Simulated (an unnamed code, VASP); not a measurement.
# AlAu: VASP beside the unnamed code

The input INCAR:

```
PREC = Accurate
ENCUT = 520
EDIFF = 1E-6
ISMEAR = 0
SIGMA = 0.1
LREAL = False
LASPH = True
NELM = 100
ALGO = Fast
ISIF = 2
LWAVE = False
LCHARG = False
GGA = PS
NBANDS = 14
```

Contents of KPOINTS:

```
regular mesh
0
Gamma
  12 12 12
```

Contents of POSCAR:

```
AlAu
1.0
    3.2239420000      0.0000000000      0.0000000000
    0.0000000000      3.2239420000      0.0000000000
    0.0000000000      0.0000000000      3.2239420000
Al Au
1 1
Direct
    0.0000000000      0.0000000000      0.0000000000
    0.4811597107      0.5215946813      0.5636332788
```

Input for the unnamed code:

```yaml
crystal:
  lattice:
    - [3.223942, 0.0, 0.0]
    - [0.0, 3.223942, 0.0]
    - [0.0, 0.0, 3.223942]
  atoms:
    - { symbol: Al, position: [0.0, 0.0, 0.0] }
    - { symbol: Au, position: [0.4811597107, 0.5215946813, 0.5636332788] }
basis:
  ecutwfc: 420
kpoints:
  mp_grid: { grid: [12, 12, 12] }
hamiltonian:
  xc: pbesol
scf:
  occupations: { method: gaussian, width: 0.1 }
output:
  forces: true
  stress: true
  eigenvalues: true
```

Change from the starting cell: one atom moved.

Alike in both runs: task single point; functional PBEsol; k mesh 12 × 12 × 12; occupations gaussian, width 0.1 eV; no spin polarisation.

```csv
,VASP,unnamed code
version,VASP 6.6.1,unnamed code
potentials or method,"VASP PAW PBE potentials, release 64 (Al, Au)","scalar-relativistic, plane waves, PAW"
plane-wave cutoff (eV),520,420
valence electrons in the cell,14,22
```

|  | VASP | unnamed code | unnamed code less VASP |
| --- | --- | --- | --- |
| gap on the k mesh at the Fermi level (eV) | none | none | - |
| pressure (GPa) | -3.6 | -3.5 | +0.15 |
| largest component of the traceless stress (GPa) | 1.20 | 1.20 | -0.003 |
| rms of the force components (eV/Å) | 0.230 | 0.230 | -0.0001 |

Atom by atom the forces differ by 0.000 eV/Å (rms over components). A gap of «none» marks a metal or a gap that the smearing closes. The two sets of potentials don't hold the same shells in valence.

Caveats: the PAW data sets were made with another functional, which shifts forces and pressure a little (VASP). Spin-orbit coupling is left out, which matters for the levels of Au.

Cost of the runs:

|  | VASP | unnamed code |
| --- | --- | --- |
| wall time | not given | 66 s |
| run on | 1 core | 1 thread |
| processor | AMD EPYC 9R45 (Zen 5) | not recorded |
| launch command | `mpirun -np 1 vasp_std > vasp.out` | `dft run input.yaml --threads 1 --pin off --max-ram 1331MiB --backend cpu --events-out ev --progress --plain --runs-dir out` |

Each run was timed once on a shared host, so it is rough. A time includes anything else that the run computed. The unnamed code was a development build.
